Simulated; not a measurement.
**What moves the field gradients of ZrO2?**

Cell of run 1: a Materials Project structure (computed, not necessarily an observed phase), atoms as given.

Space group Pbca (No. 61); a = 5.5540, b = 9.9822, c = 5.7836 Å.

```csv
site,Wyckoff,site symmetry,x,y,z
Zr,8c,1,0.1485,0.1298,0.9066
O9,8c,1,0.8289,0.0152,0.8460
O11,8c,1,0.4765,0.2318,0.8765
```

One atom of each set is listed.

Relaxed positions (PBE, cell held):

Zr (0.1474, 0.1298, 0.9064)
O9 (0.8284, 0.0144, 0.8451)
O11 (0.4751, 0.2320, 0.8766)

All runs are DFT with the program (plane waves and PAW, scalar-relativistic unless spin–orbit coupling is named, Γ-centred meshes, Fermi–Dirac smearing where given) in this cell.

Run 1: PBE, gradients read without the response of the cores, atoms as given; 420 eV, 5×3×4 k-points, smearing 0.02 eV.
Run 2: PBE, gradients read without the response of the cores, atoms relaxed; 420 eV, 5×3×4 k-points, smearing 0.02 eV.
Run 3: r2SCAN, gradients read without the response of the cores, at the relaxed atoms; 500 eV, 5×3×4 k-points, smearing 0.02 eV.
Run 4: PBE with spin–orbit coupling, gradients read without the response of the cores, at the relaxed atoms; 420 eV, 5×3×4 k-points, smearing 0.02 eV.

```
run  Zr V_zz (η)  O9 V_zz (η)  O11 V_zz (η)
  1  5.94 (0.71)  0.85 (0.84)  -1.44 (0.65)
  2  5.79 (0.69)  0.89 (0.84)  -1.46 (0.65)
  3            ?            ?             ?
  4  5.80 (0.69)  0.89 (0.84)  -1.46 (0.65)
```

V_zz in 10²¹ V/m².

(1) Estimate the row of run 3.

Answers

(1) Zr: 5.87 (0.66); O9: 0.79 (0.96); O11: -1.39 (0.52). It lies nearest to run 2, from whose tensors on these sites it differs by 0.15 at most (largest principal value of the difference, on O11). Taken one at a time, the positions of the atoms (as given or relaxed) move the tensors on these sites by up to 0.20 (largest principal value of the change, on Zr), the functional (r2SCAN with its higher cutoff) by 0.15 (O11), spin–orbit coupling by 0.01.

Time and hardware: 4 timed runs behind this (inputs of 24 atoms) needed 56 s to 8.2 min of wall time each, on one thread of Intel Xeon Platinum 8259CL (Skylake/Cascade Lake). Launch command: `dft run input.yaml --threads 1 --pin off --max-ram 3072MiB --backend cpu --events-out ev --progress --plain --runs-dir out`. The hosts were shared, and the program was a development build.
